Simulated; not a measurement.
## Cr3As: the effect of target pressure

The system is Cr3As.

```
As Cr
1.0
    -1.73572    1.73572    4.09065
     1.73572   -1.73572    4.09065
     1.73572    1.73572   -4.09065
As Cr
1 3
Direct
  0.00000 0.00000 0.00000
  0.50000 0.50000 0.00000
  0.25000 0.75000 0.50000
  0.75000 0.25000 0.50000
```

The cell comes from a database or a generator and needn't be the stable form of this composition.

Alike in all runs:

- Program: an electronic-structure code
- Task: relaxation of cell and atoms
- Functional: PBEsol
- Potentials or basis: all-electron LAPW, scalar-relativistic
- Basis error allowed: 0.002 eV/atom
- k mesh: 11 × 11 × 11
- Occupations: fermi-dirac, width 0.05 eV
- Spin: collinear spin, ferromagnetic start
- Starting moments: [0.0, 3.0, 3.0, 3.0] μB

Each run relaxes the cell or the atoms first.

**Question.** One run gave: relaxed volume 10.97 Å³/atom; moment 0.56 μB. Which target pressure did it use?
A. 10 GPa
B. 5 GPa
C. 0 GPa
D. 20 GPa

**Answer.** D.

```csv
target pressure,relaxed volume (Å³/atom),moment (μB)
0 GPa,11.81,0.76
5 GPa,11.57,0.72
10 GPa,11.35,0.68
20 GPa,10.97,0.56
```

Caveats: the starting moments weren't kept.

Timing: 4 timed runs behind this (PBEsol cell relaxation; inputs of 4 atoms) took 6.7 to 7.9 min of wall time each, on 4 threads of Intel Xeon at 2.5 GHz (Skylake/Cascade Lake). Launch command: `dft run input.yaml --threads 4 --pin off --max-ram 12288MiB --backend cpu --events-out ev --progress --plain --runs-dir out`. The hosts were shared, and the program was a development build.
